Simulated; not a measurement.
## A run on RbBiS2 that went wrong

Intended: RbBiS2, PBE, plane waves and PAW. The input:

```yaml
crystal:
  lattice:
    - [2.0777462497, 1.1995873565, 7.7138507883]
    - [-2.0777462497, 1.1995873565, 7.7138507883]
    - [0.0, -2.3991747131, 7.7138507883]
  atoms:
    - { symbol: Rb, position: [0.5, 0.5, 0.5] }
    - { symbol: Bi, position: [0.0, 0.0, 0.0] }
    - { symbol: S, position: [0.73384964, 0.73384964, 0.73384964] }
    - { symbol: S, position: [0.26615036, 0.26615036, 0.26615036] }
basis:
  ecutwfc: 420
kpoints:
  mp_grid: { grid: [9, 9, 9] }
hamiltonian:
  xc: pbe
scf:
  occupations: { method: gaussian, width: 0.02 }
  max_iter: 12
  convergence: { dr2_threshold: "1e-19 eV" }
output:
  forces: true
  stress: true
  eigenvalues: true
```

Output, shortened (HF is the Harris–Foulkes energy, dr2 the density residual in eV):

```text
basis.fft_grid_basis auto: the FFT boxes are laid along the combinations [[1, 0, -1], [0, 1, -1], [0, 0, 1]] of the cell's own vectors, 4.155, 4.155 and 8.078 Å long. The dense box has 30×30×54 points. Along the cell's own vectors, as sized, it would have 54×54×54, 3.24 times as many. Of the 12 symmetry operations that the crystal satisfies within crystal.symmetry.tolerance (time reversal apart …
Pseudopotential: Rb, paw, valence charge 9, recommended cutoff 420 eV (normal)
Pseudopotential: Bi, paw, valence charge 15, recommended cutoff 420 eV (normal)
Pseudopotential: S, paw, valence charge 6, recommended cutoff 420 eV (normal)
Crystal: 4 atoms, lattice volume = 115.358 Å³
Basis set: ecut = 420 eV, 2221 PW (Γ), FFT grids on a1−a3, a2−a3, a3, exchange–correlation on 60×60×108 points (8 copies of the dense FFT grid, shifted against one another)
Bands: 22, of which v1, the nominal top of the filled ones, is band 18 counted from 1 (17 counted from 0)
Symmetry: 12 space group operations
Space group: R-3m (ITA 166), of the structure as read, at distance tolerance 4.9e-5 Å
k-points: 85 of 729
Initial density: superposition of atomic densities, corrected by the library's trained network
SCF iter   1: HF=-17471.160204 eV  Δρ=7.83e-4  dr2=4.43e-4
SCF iter   2: HF=-17471.158857 eV  Δρ=4.49e-4  dr2=1.58e-4
SCF iter   3: HF=-17471.158985 eV  Δρ=1.30e-4  dr2=1.71e-5
SCF iter   4: HF=-17471.159043 eV  Δρ=5.11e-5  dr2=2.20e-6
   ...
SCF iter  10: HF=-17471.159041 eV  Δρ=1.37e-8  dr2=3.02e-13
SCF iter  11: HF=-17471.159041 eV  Δρ=2.31e-9  dr2=7.68e-15
SCF iter  12: HF=-17471.159041 eV  Δρ=4.88e-10  dr2=3.84e-16
Error: did not converge after 12 iterations: dr2 = 3.84e-16 (threshold 1.00e-19), under the density mixer `msr1`, which `scf.mixing.algorithm: auto` chose by the deck's other keys (type `scf.mixing.algorithm: msr1` to keep it); raise `scf.max_iter`, which need not help a stalled SCF …
```

Question: Which fault does the input hold?
A. Lattice vectors converted from bohr twice
B. A smearing that washes the moments out
C. No spin polarisation on a magnet
D. An SCF threshold too tight for the iterations allowed
E. A Hubbard U on a shell that the atom lacks

Answer: D. The residual can't fall so far within the iterations allowed. The cure is the default threshold.

Fix:

```diff
 scf:
-  max_iter: 12
-  convergence: { dr2_threshold: "1e-19 eV" }
```

Result of the mended run: a pressure of 1.01 GPa, a largest force of 0.092 eV/Å, a gap on the mesh of 1.39 eV.

Two timed runs behind this (inputs of 4 atoms; 1 unconverged or failed) lasted 13 s of wall time each, on 2 threads (processor not recorded). The program was a development build.
